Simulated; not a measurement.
AlO₂H (started from an entry of an open crystallographic database) with hydrogen sites as listed, relaxed with r2SCAN. It is orthorhombic, Pmn2_1 (No. 31); conventional cell a = 2.832 Å, b = 4.226 Å, c = 4.714 Å, 7.05 Å³ an atom. Al has 6 O at 1.86–2.04 Å; H has 2 O at 1.02–1.54 Å; O has 1 H at 1.54 Å and 3 Al at 1.86 Å; O has 1 H at 1.02 Å and 3 Al at 1.96–2.04 Å.

```yaml
crystal:
  lattice:
    - [2.83224, 0.00000, 0.00000]
    - [0.00000, 4.22600, 0.00000]
    - [0.00000, 0.00000, 4.71407]
  atoms:
    - { symbol: Al, position: [0.00000, 0.72359, 0.99919] }
    - { symbol: Al, position: [0.50000, 0.27641, 0.49919] }
    - { symbol: H, position: [0.00000, 0.80673, 0.48157] }
    - { symbol: H, position: [0.50000, 0.19327, 0.98157] }
    - { symbol: O, position: [0.00000, 0.50082, 0.65790] }
    - { symbol: O, position: [0.50000, 0.49918, 0.15790] }
    - { symbol: O, position: [0.00000, 0.00086, 0.35374] }
    - { symbol: O, position: [0.50000, 0.99914, 0.85374] }
```

3 runs of the program on this cell differ in the functional (and in the settings that go with it). Levels are in eV from each run's valence top; v1 is the last filled band, c1 the first empty one.

Run A, mean stress +7.3 GPa (compression positive):
```
point     v2     v1     c1     c2
    Γ  -0.29   0.00   6.01   9.18
    X  -1.15  -1.15  10.74  10.74
    S  -0.61  -0.61  10.73  10.73
    Y  -0.71   0.00   8.28   8.76
```

Run B, mean stress -0.9 GPa (compression positive):
```
point     v2     v1     c1     c2
    Γ  -0.27   0.00   8.61  11.78
    X  -1.24  -1.24  13.56  13.56
    S  -0.66  -0.66  13.59  13.59
    Y  -0.75  -0.02  11.00  11.50
```

Run C, mean stress 0.0 GPa (compression positive):
```
point     v2     v1     c1     c2
    Γ  -0.27   0.00   6.86  10.10
    X  -1.16  -1.16  11.84  11.84
    S  -0.61  -0.61  11.76  11.76
    Y  -0.73   0.00   9.26   9.70
```

**Question.** Match the runs to PBE, r2SCAN, PBE0.

**Answer.** A is PBE, B is PBE0, C is r2SCAN. In order of the gap: PBE 6.01, r2SCAN 6.86, PBE0 8.61 eV. The stress vanishes for r2SCAN, which relaxed the cell.

Calculated for a static, non-magnetic cell.

The stress of a hybrid is loosely converged in these runs.

The meshes of the hybrids are coarse, so their gaps aren't converged to the digits shown.

Wall-clock times with 8 atoms in the input: PBE band structure, 9.8 s on 2 threads; r2SCAN single point, 14 s on 2 threads; PBE relaxation, 45 s on 2 threads; r2SCAN relaxation, 61 s on 2 threads; PBE0 single point, 92 s on one NVIDIA H100 GPU, with 2 threads. They ran on 2 threads of AMD EPYC 7R13 (Zen 3), plus one NVIDIA H100 GPU for one of the runs. The times give a sense of scale, and aren't a controlled comparison. The hosts were shared, so the times are rough. The program was a development build.
